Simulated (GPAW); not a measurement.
The system is Na2Au.

```
CELL_PARAMETERS angstrom
-3.70850 3.70850 2.76100
3.70850 -3.70850 2.76100
3.70850 3.70850 -2.76100
ATOMIC_POSITIONS crystal
Au 0.75000 0.75000 0.00000
Au 0.25000 0.25000 0.00000
Na 0.84200 0.65800 0.50000
Na 0.15800 0.34200 0.50000
Na 0.65800 0.15800 0.81600
Na 0.34200 0.84200 0.18400
```

- Program: GPAW 26.7.0
- Task: relaxation of cell and atoms
- Functional: r2SCAN
- Potentials or basis: GPAW PAW data sets (gpaw-data 1.2.1)
- Cutoff: 800 eV
- Basis: pw
- k mesh: 4 × 4 × 4
- Occupations: fermi-dirac, width 0.05 eV
- Spin: no spin polarisation

At the start: pressure -0.7 GPa; volume 25.31 Å³/atom.

Question: How do energy, volume and symmetry change on relaxing?

Answer: Over 8 steps the energy falls by 14.4 meV/atom and the volume is 25.09 Å³/atom (-0.9 %); space group I4/mcm (No. 140, to 0.05 Å).

Step by step:
```csv
step,energy change (eV),largest force (eV/Å),pressure (GPa),volume (Å³)
1,0.0000,0.3015,-0.73,151.89
2,-0.0059,0.2908,-0.70,151.76
3,-0.0809,0.0336,0.42,148.61
4,-0.0812,0.0254,0.45,148.58
5,-0.0823,0.0082,0.45,148.72
6,-0.0840,0.0077,0.37,149.21
7,-0.0856,0.0144,0.19,150.04
8,-0.0864,0.0086,0.06,150.55
```

Final structure:
```
CELL_PARAMETERS angstrom
-3.70817 3.70817 2.73723
3.70817 -3.70817 2.73723
3.70817 3.70817 -2.73723
ATOMIC_POSITIONS crystal
Au 0.75000 0.75000 0.00000
Au 0.25000 0.25000 0.00000
Na 0.82828 0.67172 0.50000
Na 0.17172 0.32828 0.50000
Na 0.67172 0.17172 0.84344
Na 0.32828 0.82828 0.15656
```

Caveat: the k mesh is coarse; with these Cu and Au data sets, volumes or pressures lay over 1.5 % or 2 GPa off other programs in two to four cells of ten; the real-space grid changes only in steps as the cell moves; the PAW data sets were made with another functional, which shifts forces and pressure a little.

Time and hardware: the r2SCAN cell relaxation behind this (6 atoms in its input) took 28 min (wall time) on one thread of Intel Xeon 6975P-C (Granite Rapids). The host was shared, so the time is rough.
